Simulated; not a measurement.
Free-standing chains of the atoms of ZrN, named by their start (strip: triangular double chain, ladder: square double chain); atoms and period are relaxed, and energies count from relaxed bulk ZrN (Fm-3m, 11.79 Å³/atom, gap on the mesh 0.00 eV).

The calculation used an electronic-structure code, DFT PBEsol, scalar-relativistic, plane waves, PAW.

Cutoff 420 eV, Gaussian smearing of 0.05 eV, energies at zero smearing, symmetry of each start kept, collinear spin where a moment is listed.

```csv
start,atoms,k mesh,excess energy (eV per host atom),period (Å),highest filled level or Fermi level under vacuum (eV),size of the moment (μB per cell)
linear chain,2,1×1×16,3.431,3.955,3.64,1.13
dimerised chain,2,1×1×16,3.431,3.955,3.63,1.00
zigzag chain,2,1×1×18,2.779,3.319,4.12,0.20
ladder chain,4,1×1×16,1.907,4.220,-,0.24
strip chain*,2,1×1×29,2.780,3.309,4.18,0.00
```

Zero in every row: gap on the mesh (eV).

* ends far from its start.

Each run keeps its start's symmetry and one magnetic start, so lower states can exist. Rows stand on unlike meshes and boxes, so starts that end alike can differ by a few hundredths of an eV per atom.

Cost: 5 runs of about 18 core-minutes in all, on Intel Xeon Platinum 8175M (Skylake/Cascade Lake) (shared hosts).